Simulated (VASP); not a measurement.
Runs of VASP 6.6.1 on ScF3. Symmetry: Pm-3m, No. 221, cubic system. The conventional cell has a = 4.012 Å, b = 4.012 Å, c = 4.012 Å, α = 90.00°, β = 90.00°, γ = 90.00°. Sc (site symmetry m-3m) is surrounded by 6 F at 2.01 Å. Around F (site symmetry 4/mmm) lie 2 Sc at 2.01 Å. 

| task | level | cell | cutoff (eV) | smearing | gap on the mesh (eV) | pressure (GPa) | relaxed volume (Å³/atom) |
| --- | --- | --- | --- | --- | --- | --- | --- |
| single point | PBE | as given | 520 | gaussian 0.013 eV | (a) | 4.2 | - |
| relaxation of cell and atoms | rev-vdW-DF2 | relaxed | 600 | fermi-dirac 0.05 eV | 6.20 | 0.0 | 16.59 |
| relaxation of cell and atoms | optPBE-vdW | relaxed | 600 | fermi-dirac 0.05 eV | 6.16 | 0.0 | 16.86 |
| relaxation of cell and atoms | vdW-DF | relaxed | 600 | fermi-dirac 0.05 eV | 6.06 | 0.0 | 17.26 |
| relaxation of cell and atoms | vdW-DF-cx | relaxed | 600 | fermi-dirac 0.05 eV | 6.25 | 0.0 | 16.51 |
| relaxation of cell and atoms | BEEF-vdW | relaxed | 600 | fermi-dirac 0.05 eV | 6.10 | 0.0 | 17.06 |
| relaxation of cell and atoms | vdW-DF2 | relaxed | 600 | fermi-dirac 0.05 eV | (b) | 0.0 | 17.25 |
| relaxation of cell and atoms | optB86b-vdW | relaxed | 600 | fermi-dirac 0.05 eV | 6.23 | 0.0 | 16.54 |
| relaxation of cell and atoms | optB88-vdW | relaxed | 600 | fermi-dirac 0.05 eV | 6.22 | 0.0 | 16.60 |

Alike in all rows: potentials or basis VASP PAW PBE potentials, release 64 (Sc_sv, F); no spin polarisation; k mesh 7 × 7 × 7.

Question: Estimate the missing entries.

Answer: (a) 6.35; (b) 6.00.

Caveats: an odd mesh through Γ misses points on the zone boundary, where band edges often lie; the PAW data sets were made with another functional, which shifts forces and pressure a little (some runs).

Cost: 9 timed runs behind this (inputs of 4 atoms) took 41 s to 3.1 min of wall time each (median 1.9 min), on one MPI rank of Intel Xeon Platinum 8488C (Sapphire Rapids). Among them: PBE single point, 41 s; rev-vdW-DF2 cell relaxation, 1.7 min; optPBE-vdW cell relaxation, 1.7 min; optB86b-vdW cell relaxation, 2.5 min; BEEF-vdW cell relaxation, 2.7 min; vdW-DF2 cell relaxation, 3.1 min. Launch command: `mpirun -np 1 vasp_std > vasp.out`. The times give a sense of scale, and aren't a controlled comparison. The hosts were shared with other jobs.
